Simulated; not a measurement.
MgTe (Fm-3m) from a database structure was relaxed with 5 functionals in a PAW code, cell and atoms free, the symmetry of the start kept (meshes: PBE 6×6×6, r2SCAN 6×6×6, PBEsol 6×6×6, LDA 6×6×6, HSE06 4×4×4). No spin polarisation and no zero-point or thermal motion.

The LDA result:
```cif
data_structure
_symmetry_space_group_name_H-M 'Fm-3m'
_symmetry_Int_Tables_number 225
_cell_length_a 5.8481
_cell_length_b 5.8481
_cell_length_c 5.8481
_cell_angle_alpha 90.000
_cell_angle_beta 90.000
_cell_angle_gamma 90.000
_cell_volume 200.01
loop_
_atom_site_label
_atom_site_type_symbol
_atom_site_symmetry_multiplicity
_atom_site_Wyckoff_symbol
_atom_site_fract_x
_atom_site_fract_y
_atom_site_fract_z
_atom_site_occupancy
Mg1 Mg 4 a 0.00000 0.00000 0.00000 1
Te1 Te 4 b 0.50000 0.00000 0.00000 1
```

Space group Fm-3m (No. 225), cubic; conventional cell a = 5.848 Å, 25.00 Å³ an atom. Around Mg lie 6 Te at 2.92 Å; around Te lie 6 Mg at 2.92 Å.

(1) What lattice does PBEsol give?

(2) How does the cell change with r2SCAN?

(3) Held at the r2SCAN cell, what mean stress do LDA and PBE find, and does its sign point to their own minimum?

## Answers

(1) a = 5.909 Å; the volume differs by +3.1 % from LDA's. Mg has 6 Te at 2.95 Å; Te has 6 Mg at 2.95 Å.

(2) a = 5.951 Å; the volume differs by +5.4 % from LDA's. Mg is surrounded by 6 Te at 2.98 Å; Te is surrounded by 6 Mg at 2.98 Å.

(3) Yes. LDA -2.53 GPa, and its relaxed volume is -5.1 % from r2SCAN's; PBE +0.58 GPa, and its relaxed volume is +1.3 % from r2SCAN's. Compression counts positive, so a positive stress asks for a larger cell.

Wall-clock times with 2 atoms in the input: LDA single point, 1.8 s; PBE band structure, 2.5 s; PBE relaxation, 3.1 s; PBEsol relaxation, 3.2 s; LDA relaxation, 3.5 s; r2SCAN relaxation, 8.7 s; HSE06 relaxation, 32 s. They ran on 2 threads of Arm Neoverse N1. Launch command: `dft run input.yaml --threads 2 --pin off --max-ram 2211MiB --backend cpu --events-out ev --progress --plain --runs-dir out`. The times give a sense of scale, and aren't a controlled comparison. The hosts were shared, and the program was a development build.
